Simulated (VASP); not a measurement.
# HfO2 (Fm-3m) in VASP: notebook

One crystal, HfO2, is run at these levels: PBE; tasks: single point.

Program: VASP 6.6.1. These are calculated values, not measurements. Logs are shortened: lines on timing, memory, paths and dates and some standing lists are left out, and cuts for length are marked.

## Step 1: The crystal as given

It takes space group Fm-3m (No. 225, cubic). Conventional cell: a = 5.115 Å, b = 5.115 Å, c = 5.115 Å, α = 90.00°, β = 90.00°, γ = 90.00°. Hf (site symmetry m-3m) has 8 O at 2.21 Å as nearest neighbours. Around O (site symmetry -43m) lie 4 Hf at 2.21 Å.

Measurements of this composition are mostly on another form, of space group No. 14.

## Step 2: Single point, PBE

Input file INCAR:

```
ADDGRID  = False        
ALGO     = Normal         # electronic algorithm
EDIFF    = 1E-7           # SCF threshold, eV
ENCUT    = 400            # plane-wave cutoff, eV
GGA      = PE             # functional
ISIF     = 2              # what is computed and relaxed
ISMEAR   = 0              # smearing method
LASPH    = True           # aspherical terms in the spheres
LCHARG   = False          # write CHGCAR
LREAL    = False          # projectors in reciprocal space
LWAVE    = False          # write WAVECAR
NELM     = 100            # most SCF steps
PREC     = Accurate       # precision mode
SIGMA    = 0.5            # smearing width, eV
```

Input file KPOINTS:

```
k-points
0
Gamma
  5 5 5
```

Input file POSCAR:

```
HfO2
1.0
    0.0000000000      2.5575000000      2.5575000000
    2.5575000000      0.0000000000      2.5575000000
    2.5575000000      2.5575000000      0.0000000000
Hf O
1 2
Direct
    0.0000000000      0.0000000000      0.0000000000
    0.7500000000      0.7500000000      0.7500000000
    0.2500000000      0.2500000000      0.2500000000
```

Potentials or basis: VASP PAW PBE potentials, release 64 (Hf_pv, O).

Launch:

```console
$ cat potpaw_PBE.64/Hf_pv/POTCAR potpaw_PBE.64/O/POTCAR > POTCAR
$ mpirun -np 1 vasp_std > vasp.out
```

OUTCAR:

```text
EDIFF = 1E-7
   ENCUT = 400
   GGA = PE
   ISIF = 2
   ISMEAR = 0
   LASPH = True
   LREAL = False
   NELM = 100
   PREC = Accurate

 Found     10 irreducible k-points:

 Following reciprocal coordinates:
            Coordinates               Weight
  0.000000  0.000000  0.000000      1.000000
  0.200000  0.000000  0.000000      8.000000
  0.400000  0.000000  0.000000      8.000000
  0.200000  0.200000  0.000000      6.000000
  0.400000  0.200000  0.000000     24.000000
 -0.400000  0.200000  0.000000     24.000000
   k-points           NKPTS =     10   k-points in BZ     NKDIM =     10   number of bands    NBANDS=     15
   number of dos      NEDOS =    301   number of ions     NIONS =      3
   total plane-waves  NPLWV =  13824
   dimension x,y,z NGX =    24 NGY =   24 NGZ =   24
   dimension x,y,z NGXF=    48 NGYF=   48 NGZF=   48
   ions per type =               1   2
   NGX,Y,Z   is equivalent  to a cutoff of  11.03, 11.03, 11.03 a.u.
   NGXF,Y,Z  is equivalent  to a cutoff of  22.06, 22.06, 22.06 a.u.
 SYSTEM =  unknown system
   PREC   = accura    normal or accurate (medium, high low for compatibility)
   ISTART =      0    job   : 0-new  1-cont  2-samecut
   ICHARG =      2    charge: 1-file 2-atom 10-const
   ISPIN  =      1    spin polarized calculation?
   LNONCOLLINEAR =      F non collinear calculations
   LSORBIT =      F    spin-orbit coupling
   LASPH  =      T    aspherical Exc in radial PAW
   ENCUT  =  400.0 eV  29.40 Ry    5.42 a.u.   5.90  5.90  5.90*2*pi/ulx,y,z
   NELM   =    100;   NELMIN=  2; NELMDL= -5     # of ELM steps
   EDIFF  = 0.1E-06   stopping-criterion for ELM
   LREAL  =      F    real-space projection
   EDIFFG = 0.1E-05   stopping-criterion for IOM
   NSW    =      0    number of steps for IOM
   IBRION =     -1    ionic relax: 0-MD 1-quasi-New 2-CG
   NFREE  =      0    steps in history (QN), initial steepest desc. (CG)
   ISIF   =      2    stress and relaxation
   ISYM   =      2    0-nonsym 1-usesym 2-fastsym
   POTIM  = 0.5000    time-step for ionic-motion
   TEBEG  =    0.0;   TEEND  =   0.0 temperature during run
   PSTRESS=    0.0 pullay stress
   NELECT =      22.0000    total number of electrons
   NUPDOWN=      -1.0000    fix difference up-down
   EMIN   =  10.00;   EMAX   =-10.00  energy-range for DOS
   EFERMI =   0.00;   METHOD = LEGACY
   ISMEAR =     0;   SIGMA  =   0.50  broadening in eV -4-tet -1-fermi 0-gaus
   EFERMI_NEDOS =   21; number of points for ismear=-14 and -15
   IALGO  =     38    algorithm
   IMIX   =      4    mixing-type and parameters
     AMIX     =   0.40;   BMIX     =  1.00
     AMIX_MAG =   1.60;   BMIX_MAG =  1.00
  volume/ion in A,a.u.               =      11.15        75.26
  Fermi-wavevector in a.u.,A,eV,Ry     =   1.423607  2.690227 27.574337  2.026657
  Thomas-Fermi vector in A             =   2.544186
   LORBIT       =      0    0 simple, 1 ext, 2 COOP (PROOUT), +10 PAW based schemes
   GGA     = PE    functional components
   LHFCALC =     F    Hartree Fock is set to
   AEXX    =    0.0000 exact exchange contribution
   IVDW    =     0    specifies the selected vdW correction
   LEPSILON=     F    determine dielectric tensor
   LRPA    =     F    only Hartree local field effects (RPA)
 non-spin polarized calculation
 Gauss-broadening in eV      SIGMA  =   0.50
  energy-cutoff  :      400.00
  volume of cell :       33.46
 maximum number of plane-waves:       620
   NGX = 11   NGY = 11   NGZ = 11

 number of electron      21.9999984 magnetization

 Free energy of the ion-electron system (eV)
  ---------------------------------------------------
  ext. energy  EPLUGINS =         0.00000000
  ---------------------------------------------------
  free energy    TOTEN  =       -30.27378151 eV

  energy without entropy =      -30.27378151  energy(sigma->0) =      -30.27378151

 E-fermi :   5.8994     XC(G=0): -11.6961

 val. band max:        3.8553256384   @ k =  -0.4000   0.4000   0.0000
 cond. band min:       7.8700793507   @ k =   0.0000   0.0000   0.0000
 fundamental gap:      4.0147537123
 Fermi energy:         5.8994307010

 k-point     1 :       0.0000    0.0000    0.0000
  band No.  band energies     occupation
      1     -25.7583      2.00000
      2     -25.7583      2.00000
      3     -25.7583      2.00000
      4     -14.5187      2.00000
      5     -11.6230      2.00000
      6      -1.1373      2.00000
      7      -1.1373      2.00000
      8      -1.1373      2.00000
      9       3.4516      2.00000
     10       3.4516      2.00000
     11       3.4516      2.00000
     12       7.8701      0.00000
     13       7.8701      0.00000
     14       9.6745      0.00000
     15      14.1486      0.00000

 k-point     2 :       0.2000    0.0000    0.0000
  band No.  band energies     occupation
      1     -25.8957      2.00000
      2     -25.7737      2.00000
      3     -25.7737      2.00000
      4     -14.0599      2.00000
      5     -11.9736      2.00000
      6      -0.7882      2.00000
      7      -0.7882      2.00000
      8      -0.2144      2.00000
      9       2.4659      2.00000
     10       2.8751      2.00000
     11       2.8751      2.00000
     12       8.4152      0.00000
     13       8.4152      0.00000
     14      10.8489      0.00000
     15      12.9897      0.00000
[... 41 lines left out ...]
      3     -25.8231      2.00000
      4     -13.2138      2.00000
      5     -12.4711      2.00000
      6      -0.5769      2.00000
      7      -0.1669      2.00000
      8       0.0562      2.00000
      9       1.9292      2.00000
     10       2.8197      2.00000
     11       2.8714      2.00000
     12       8.5798      0.00000
     13       8.7594      0.00000
     14      11.1400      0.00000
     15      12.3391      0.00000

 k-point     6 :      -0.4000    0.2000    0.0000
  band No.  band energies     occupation
      1     -26.0882      2.00000
      2     -25.9049      2.00000
      3     -25.8173      2.00000
      4     -13.0516      2.00000
      5     -12.4781      2.00000
      6      -0.7466      2.00000
      7       0.1758      2.00000
      8       0.3822      2.00000
      9       1.7623      2.00000
     10       2.4369      2.00000
     11       2.9579      2.00000
     12       8.4373      0.00000
     13       9.0265      0.00000
     14      10.8294      0.00000
     15      11.9669      0.00000

 [... further k-points ...]

------------------------ aborting loop because EDIFF is reached ----------------------------------------

  FORCE on cell =-STRESS in cart. coord.  units (eV):
  Direction    XX          YY          ZZ          XY          YZ          ZX
  --------------------------------------------------------------------------------------
  -------------------------------------------------------------------------------------
  Total       -2.4673101     -2.4673101     -2.4673101     -0.0000000     -0.0000000      0.0000000
  in kB     -118.1564417   -118.1564417   -118.1564417     -0.0000000     -0.0000000      0.0000000
  external PRESSURE =    -118.1564417 kB  Pullay stress =       0.0000000 kB

 VOLUME and BASIS-vectors are now :
 -----------------------------------------------------------------------------
  energy-cutoff  :      400.00
  volume of cell :       33.46
      direct lattice vectors                 reciprocal lattice vectors
     0.000000000  2.557500000  2.557500000    -0.195503421  0.195503421  0.195503421
     2.557500000  0.000000000  2.557500000     0.195503421 -0.195503421  0.195503421
     2.557500000  2.557500000  0.000000000     0.195503421  0.195503421 -0.195503421

 POSITION                                       TOTAL-FORCE (eV/Angst)
 -----------------------------------------------------------------------------------
      0.00000      0.00000      0.00000        -0.000000      0.000000      0.000000
      3.83625      3.83625      3.83625         0.000000      0.000000      0.000000
      1.27875      1.27875      1.27875        -0.000000     -0.000000     -0.000000
 -----------------------------------------------------------------------------------
    total drift:                               -0.000000      0.000000      0.000000

  FREE ENERGIE OF THE ION-ELECTRON SYSTEM (eV)
  ---------------------------------------------------
  free  energy   TOTEN  =       -30.2737815108 eV

  energy  without entropy=      -30.2737815079  energy(sigma->0) =      -30.27378151
```

Run time: 12 s. Hardware: 1 thread of AMD EPYC 7R43 (Zen 3), shared host; peak memory 0.1 GiB.

The run converged, but some of its settings lie outside the range that counts as converged, so its numbers aren't taken as properties of the crystal.

What came out:

```yaml
Free_energy: -30.2738 eV
Band_gap_on_the_k_mesh: 4.01 eV, indirect (least direct gap 4.34 eV)
```

Caveat: the k mesh is coarse (spacing up to 0.43 Å⁻¹), so the values aren't converged; the cutoff is under 1.25 times the usual one of these potentials, so pressure, stress and relaxed cells hold a basis-set (Pulay) error; spin-orbit coupling is left out, which moves the levels of the heavy elements; an odd mesh through Γ misses points on the zone boundary, where band edges often lie.

## Step 3: Single point, PBE

INCAR is that of step 2.

KPOINTS is that of step 2.

Input file POSCAR:

```
HfO2
1.0
    0.0000000000      2.5575000000      2.5575000000
    2.5575000000      0.0000000000      2.5575000000
    2.5575000000      2.5575000000      0.0000000000
Hf O
1 2
Direct
    0.0043290000      0.0365390000     -0.0536760000
    0.7378460000      0.7681010000      0.7539370000
    0.2618940000      0.2143190000      0.2323620000
```

Potentials or basis: VASP PAW PBE potentials, release 64 (Hf_pv, O).

Launch:

```console
$ cat potpaw_PBE.64/Hf_pv/POTCAR potpaw_PBE.64/O/POTCAR > POTCAR
$ mpirun -np 1 vasp_std > vasp.out
```

OUTCAR:

```text
EDIFF = 1E-7
   ENCUT = 400
   GGA = PE
   ISIF = 2
   ISMEAR = 0
   LASPH = True
   LREAL = False
   NELM = 100
   PREC = Accurate

 Found     63 irreducible k-points:

 Following reciprocal coordinates:
            Coordinates               Weight
  0.000000  0.000000  0.000000      1.000000
  0.200000  0.000000  0.000000      2.000000
  0.000000  0.200000  0.000000      2.000000
  0.000000  0.000000  0.200000      2.000000
  0.200000  0.200000  0.200000      2.000000
  0.400000  0.000000  0.000000      2.000000
   k-points           NKPTS =     63   k-points in BZ     NKDIM =     63   number of bands    NBANDS=     15
   number of dos      NEDOS =    301   number of ions     NIONS =      3
   total plane-waves  NPLWV =  13824
   dimension x,y,z NGX =    24 NGY =   24 NGZ =   24
   dimension x,y,z NGXF=    48 NGYF=   48 NGZF=   48
   ions per type =               1   2
   NGX,Y,Z   is equivalent  to a cutoff of  11.03, 11.03, 11.03 a.u.
   NGXF,Y,Z  is equivalent  to a cutoff of  22.06, 22.06, 22.06 a.u.
 SYSTEM =  unknown system
   PREC   = accura    normal or accurate (medium, high low for compatibility)
   ISTART =      0    job   : 0-new  1-cont  2-samecut
   ICHARG =      2    charge: 1-file 2-atom 10-const
   ISPIN  =      1    spin polarized calculation?
   LNONCOLLINEAR =      F non collinear calculations
   LSORBIT =      F    spin-orbit coupling
   LASPH  =      T    aspherical Exc in radial PAW
   ENCUT  =  400.0 eV  29.40 Ry    5.42 a.u.   5.90  5.90  5.90*2*pi/ulx,y,z
   NELM   =    100;   NELMIN=  2; NELMDL= -5     # of ELM steps
   EDIFF  = 0.1E-06   stopping-criterion for ELM
   LREAL  =      F    real-space projection
   EDIFFG = 0.1E-05   stopping-criterion for IOM
   NSW    =      0    number of steps for IOM
   IBRION =     -1    ionic relax: 0-MD 1-quasi-New 2-CG
   NFREE  =      0    steps in history (QN), initial steepest desc. (CG)
   ISIF   =      2    stress and relaxation
   ISYM   =      2    0-nonsym 1-usesym 2-fastsym
   POTIM  = 0.5000    time-step for ionic-motion
   TEBEG  =    0.0;   TEEND  =   0.0 temperature during run
   PSTRESS=    0.0 pullay stress
   NELECT =      22.0000    total number of electrons
   NUPDOWN=      -1.0000    fix difference up-down
   EMIN   =  10.00;   EMAX   =-10.00  energy-range for DOS
   EFERMI =   0.00;   METHOD = LEGACY
   ISMEAR =     0;   SIGMA  =   0.50  broadening in eV -4-tet -1-fermi 0-gaus
[... 21 lines left out ...]

 number of electron      22.0000001 magnetization

 Free energy of the ion-electron system (eV)
  ---------------------------------------------------
  ext. energy  EPLUGINS =         0.00000000
  ---------------------------------------------------
  free energy    TOTEN  =       -30.06618453 eV

  energy without entropy =      -30.06618453  energy(sigma->0) =      -30.06618453

 E-fermi :   5.9827     XC(G=0): -11.6860

 val. band max:        4.0739790985   @ k =   0.2000  -0.4000  -0.4000
 cond. band min:       7.9500385766   @ k =   0.0000   0.0000   0.0000
 fundamental gap:      3.8760594781
 Fermi energy:         5.9827409530

 k-point     1 :       0.0000    0.0000    0.0000
  band No.  band energies     occupation
      1     -25.7442      2.00000
      2     -25.6948      2.00000
      3     -25.6668      2.00000
      4     -14.5761      2.00000
      5     -11.6777      2.00000
      6      -1.3332      2.00000
      7      -1.1928      2.00000
      8      -0.7828      2.00000
      9       3.1955      2.00000
     10       3.2187      2.00000
     11       3.5368      2.00000
     12       7.9500      0.00000
     13       8.3153      0.00000
     14       9.4848      0.00000
[... 77 lines left out ...]
      2     -25.7845      2.00000
      3     -25.7262      2.00000
      4     -13.3141      2.00000
      5     -12.4255      2.00000
      6      -0.3086      2.00000
      7       0.0304      2.00000
      8       1.0532      2.00000
      9       1.3356      2.00000
     10       1.9866      2.00000
     11       2.3545      2.00000
     12       8.5075      0.00000
     13       8.9454      0.00000
     14      10.5230      0.00000
     15      12.7164      0.00000

 [... further k-points ...]

------------------------ aborting loop because EDIFF is reached ----------------------------------------

  FORCE on cell =-STRESS in cart. coord.  units (eV):
  Direction    XX          YY          ZZ          XY          YZ          ZX
  --------------------------------------------------------------------------------------
  -------------------------------------------------------------------------------------
  Total       -1.2225190     -1.8728287     -1.7609087      0.4576393      0.6710804     -0.0863804
  in kB      -58.5449260    -89.6874599    -84.3277452     21.9157816     32.1372148     -4.1366503
  external PRESSURE =     -77.5200437 kB  Pullay stress =       0.0000000 kB

 VOLUME and BASIS-vectors are now :
 -----------------------------------------------------------------------------
  energy-cutoff  :      400.00
  volume of cell :       33.46
      direct lattice vectors                 reciprocal lattice vectors
     0.000000000  2.557500000  2.557500000    -0.195503421  0.195503421  0.195503421
     2.557500000  0.000000000  2.557500000     0.195503421 -0.195503421  0.195503421
     2.557500000  2.557500000  0.000000000     0.195503421  0.195503421 -0.195503421

 POSITION                                       TOTAL-FORCE (eV/Angst)
 -----------------------------------------------------------------------------------
      2.51367      2.43130      0.10452         0.160524      0.109729     -0.261897
      3.89261      3.81524      3.85146        -1.622856     -0.102814     -0.537046
      1.14239      1.26406      1.21791         1.462332     -0.006915      0.798943
 -----------------------------------------------------------------------------------
    total drift:                                0.000388      0.000304     -0.000287

  FREE ENERGIE OF THE ION-ELECTRON SYSTEM (eV)
  ---------------------------------------------------
  free  energy   TOTEN  =       -30.0661845315 eV

  energy  without entropy=      -30.0661845264  energy(sigma->0) =      -30.06618453
```

Run time: 56 s. Hardware: 1 thread of AMD EPYC 7R43 (Zen 3), shared host; peak memory 0.11 GiB.

The run converged, but some of its settings lie outside the range that counts as converged, so its numbers aren't taken as properties of the crystal.

Results:

- Free energy: -30.0662 eV
- Largest force: 1.712 eV/Å
- Band gap on the k mesh: 3.88 eV, indirect (least direct gap 3.94 eV)

Caveat: the k mesh is coarse (spacing up to 0.43 Å⁻¹), so the values aren't converged; the cutoff is under 1.25 times the usual one of these potentials, so pressure, stress and relaxed cells hold a basis-set (Pulay) error; spin-orbit coupling is left out, which moves the levels of the heavy elements; an odd mesh through Γ misses points on the zone boundary, where band edges often lie.

## Step 4: Single point, PBE

Edit INCAR of step 3 so:

```diff
@@ -13,2 +13,2 @@
 PREC     = Accurate       # precision mode
-SIGMA    = 0.5            # smearing width, eV
+SIGMA    = 0.2            # smearing width, eV
```

KPOINTS is that of step 3.

Input file POSCAR:

```
HfO2
1.0
    0.0000000000      2.5575000000      2.5575000000
    2.5575000000      0.0000000000      2.5575000000
    2.5575000000      2.5575000000      0.0000000000
Hf O
1 2
Direct
    0.0000000000      0.0000000000      0.0000000000
    0.7500000000      0.7500000000      0.7500000000
    0.2500000000      0.2500000000      0.2500000000
```

Launch:

```console
$ cat potpaw_PBE.64/Hf_pv/POTCAR potpaw_PBE.64/O/POTCAR > POTCAR
$ mpirun -np 1 vasp_std > vasp.out
```

It took 13 s on 1 thread of AMD EPYC 7R43 (Zen 3), shared host; peak memory 0.1 GiB.

These settings aren't checked as converged: the numbers below hold their error.

What came out:

| Property | Result |
| --- | --- |
| Free energy | -30.2738 eV |
| Band gap on the k mesh | 4.01 eV, indirect (least direct gap 4.34 eV) |

Caveat: the k mesh is coarse (spacing up to 0.43 Å⁻¹), so the values aren't converged; the cutoff is under 1.25 times the usual one of these potentials, so pressure, stress and relaxed cells hold a basis-set (Pulay) error; spin-orbit coupling is left out, which moves the levels of the heavy elements; an odd mesh through Γ misses points on the zone boundary, where band edges often lie.
